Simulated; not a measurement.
Crystal: AgCl (Chlorargyrite).

```xyz
2
Lattice="0.0000 2.7350 2.7350 2.7350 0.0000 2.7350 2.7350 2.7350 0.0000" Properties=species:S:1:pos:R:3 pbc="T T T"
Ag    0.0000    0.0000    0.0000
Cl    2.7350    2.7350    2.7350
```

Base run:

```yaml
Program: an electronic-structure code
Functional: LDA
Potentials_or_basis: all-electron LAPW, scalar-relativistic
Cutoff: 217 eV
Density_cutoff: 868 eV
Basis_error_allowed: 0.001 eV/atom
k_mesh: 8 × 8 × 8
Occupations: fermi-dirac, width 0.05 eV
Spin: no spin polarisation
```

Its results: band gap on the k mesh 0.61 eV, indirect (least direct gap 3.09 eV); pressure -3.8 GPa.

Task: After a change of settings the same cell gave: band gap on the k mesh 1.48 eV, indirect (least direct gap 3.90 eV); pressure 2.3 GPa. Which change was it?
A. functional from LDA to PBE
B. functional from LDA to PBEsol; potentials or basis from all-electron LAPW, scalar-relativistic to all-electron LAPW, inner shells corrected to Dirac's equation
C. functional from LDA to r2SCAN
D. functional from LDA to PBEsol; hubbard terms from none to Ag d U = 6 eV

Result: C.

r2SCAN gives the wider gap, since meta-GGAs in the generalised Kohn-Sham scheme recover part of the derivative discontinuity.

Not every run made on this cell is shown here.

Run times: 11 timed runs behind this (inputs of 2 atoms) took 3.1 to 10 s of wall time each (median 5.7 s), on one thread of various AMD EPYC, Arm Neoverse and Intel Xeon processors. Among them: PBE single point, 3.1 s; r2SCAN band structure, 9.9 s. The times give a sense of scale, and aren't a controlled comparison. The hosts were shared with other jobs. The program was a development build.
